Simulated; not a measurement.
# GeSe: single point with PBE

The system is GeSe.

```xyz
2
Lattice="0.0000 2.8085 2.8085 2.8085 0.0000 2.8085 2.8085 2.8085 0.0000" Properties=species:S:1:pos:R:3 pbc="T T T"
Se    2.8085    2.8085    2.8085
Ge    0.0000    0.0000    0.0000
```

Measurements of this composition are mostly on another form, of space group No. 62.

The cell isn't the ideal one: strain = 0.0.

| Quantity | Value |
| --- | --- |
| Program | unnamed code |
| Task | single point |
| Functional | PBE |
| Potentials or basis | all-electron LAPW, scalar-relativistic |
| Cutoff | 212 eV (chosen from the basis error) |
| Basis error allowed | 0.001 eV/atom |
| k mesh | 8 × 8 × 8 |
| Occupations | fermi-dirac, width 0.05 eV |
| Spin | no spin polarisation |

The pressure is 1.5 GPa. The band gap on the k mesh is 0.14 eV, direct.

Levels at points of the mesh, in eV from the valence-band top:
| k point | band 19 | band 20 | band 21 | band 22 | band 23 | band 24 | band 25 | band 26 | band 27 | band 28 |
| --- | --- | --- | --- | --- | --- | --- | --- | --- | --- | --- |
| (0.00, 0.00, 0.00) | -14.95 | -5.52 | -2.35 | -2.35 | -2.35 | 4.05 | 4.05 | 4.05 | 5.96 | 5.96 |
| (0.00, 0.00, -0.50) | -13.47 | -9.55 | -2.11 | -2.11 | 0.00 | 0.14 | 0.60 | 0.60 | 9.37 | 10.83 |
| (0.00, -0.50, -0.50) | -13.16 | -7.37 | -6.43 | -4.21 | -4.21 | 2.78 | 5.60 | 5.60 | 6.92 | 10.85 |

Run time: 8 s on 1 thread of Arm Neoverse V1 (shared host), peak memory 0.28 GiB.

A k mesh can miss the band edges.
